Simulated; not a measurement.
## One geometry of Al$_{3}$Cu, one setting changed: functional

Method: plane-wave DFT with PAW. The atoms stay where they are, in a cell that isn't relaxed at these levels; pressure is positive in compression.

```
Al Cu
1.0
     2.77841    0.00000    0.00000
     0.00000    2.77841    0.00000
     0.00000    0.00000    7.51340
Al Cu
3 1
Direct
  0.00000 0.00000 0.50000
  0.50000 0.50000 0.22612
  0.50000 0.50000 0.77388
  0.00000 0.00000 0.00000
```

```json
{
  "occupation rule": "Gaussian smearing, 0.1 eV",
  "spin treatment": "unpolarised"
}
```

```json
{"functional": "PBEsol", "mesh": "16×16×6", "cutoff (eV)": "420", "gap on mesh (eV)": "metal", "P (GPa)": "0.9", "largest force (eV/Å)": "0.222"}
{"functional": "r2SCAN", "mesh": "16×16×6", "cutoff (eV)": "500", "gap on mesh (eV)": "metal", "P (GPa)": "0.5", "largest force (eV/Å)": "0.154"}
{"functional": "HSE06", "mesh": "8×8×4", "cutoff (eV)": "420", "gap on mesh (eV)": "metal", "P (GPa)": "3.2", "largest force (eV/Å)": "0.033"}
```

Task: What do the runs give for LDA, PBE?

Result: They give:

```csv
functional,mesh,cutoff (eV),gap on mesh (eV),P (GPa),largest force (eV/Å)
LDA,16×16×6,420,metal,-2.1,0.329
PBE,16×16×6,420,metal,3.8,0.079
```

Wall times with 4 atoms in the input: LDA single point, 7 s; PBE single point, 7.1 s; r2SCAN single point, 14 s; PBEsol single point, 16 s; HSE06 single point, 1.8 min. They ran on one thread of Intel Xeon Platinum 8259CL (Skylake/Cascade Lake) or virtual AMD Turin (Zen 5). The times give a sense of scale, and aren't a controlled comparison. The hosts were shared, and the program was a development build.
